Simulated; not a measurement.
**Re2C: computed properties**

Computed with DFT PBE, scalar-relativistic, plane waves, PAW.

Plane waves to 420 eV, a k mesh through Γ of 12×12×4 on the computed 6-atom cell and Gaussian smearing (0.10 eV); no spin polarisation.

The structure is relaxed at this level of theory with its symmetry kept. Whether it is the stable form of this composition wasn't checked.

```
Re C
1.0
     2.85899    0.00000    0.00000
    -1.42950    2.47596    0.00000
     0.00000    0.00000    9.89162
Re C
4 2
Direct
  0.33333 0.66667 0.60846
  0.66667 0.33333 0.10846
  0.66667 0.33333 0.39154
  0.33333 0.66667 0.89154
  0.33333 0.66667 0.25000
  0.66667 0.33333 0.75000
```

```
Space group                                                       : P6_3/mmc (No. 194)
Volume per atom                                                   : 11.67 Å³
Formation energy from the elements' standard states (uncorrected) : -0.053 eV/atom
Kohn–Sham band gap                                                : none (metal)
Density of states at the Fermi level                              : 1.51 states/eV per cell
Löwdin character within 0.5 eV of the Fermi level                 : Re 5d 86 %, C 2p 11 %
Bulk modulus                                                      : 398 GPa
Its pressure derivative                                           : 4.5
```

Spin-orbit coupling is left out, which matters for the bands of heavy elements.

Cost: 9 runs of about 3.9 core-minutes in all, on Intel Xeon Platinum 8581C (Emerald Rapids) (shared hosts).